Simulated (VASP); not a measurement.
Wanted: the native input for a VASP 6.6.1 run.

| Quantity | Value |
| --- | --- |
| Task | electric field gradients |
| Functional | PBE |
| Potentials or basis | VASP PAW PBE potentials, release 64 (Y_sv, N) |
| Cutoff | 520 eV |
| k mesh | 11 × 11 × 11 |
| Occupations | fermi-dirac, width 0.03 eV |
| Spin | no spin polarisation |
| Dipole correction | no |
| Further INCAR settings | ALGO = Normal; EDIFF = 1e-08; NBANDS = 15 |

The structure of YN lies in POSCAR:

```
YN
1.0
    0.0000000000      2.3653450000      2.4385000000
    2.3653450000      0.0000000000      2.4385000000
    2.3653450000      2.3653450000      0.0000000000
Y N
1 1
Direct
    0.0000000000      0.0000000000      0.0000000000
    0.5000000000      0.5000000000      0.5000000000
```

The cell isn't the ideal one: x and y stretched by -3 %, z held, PAW files.

These files were run (other wordings do the same):

INCAR

```
SYSTEM = YN
  ALGO = Normal
  EDIFF = 1E-8
  ENCUT = 520
  GGA = PE
  ISIF = 2
  ISMEAR = -1
  LASPH = .True.
  LCHARG = .False.
  LEFG = .True.
  LREAL = .False.
  LWAVE = .False.
  NBANDS = 15
  NELM = 100
  PREC = Accurate
  SIGMA = 0.03
```

KPOINTS

```
k-points
0
Gamma
  11 11 11
  0 0 0
```

Potentials or basis: VASP PAW PBE potentials, release 64 (Y_sv, N).

Run with:

```console
$ cat potpaw_PBE.64/Y_sv/POTCAR potpaw_PBE.64/N/POTCAR > POTCAR
$ mpirun -np 1 vasp_std > vasp.out
```

Results of the run:

| Item | Value |
| --- | --- |
| Pressure | 14.9 GPa |
| Band gap on the k mesh | none (metal or under the smearing width) |

It took 52 s on 1 thread of AMD EPYC 7R13 Processor (Zen 3) (shared host), peak memory 0.19 GiB.
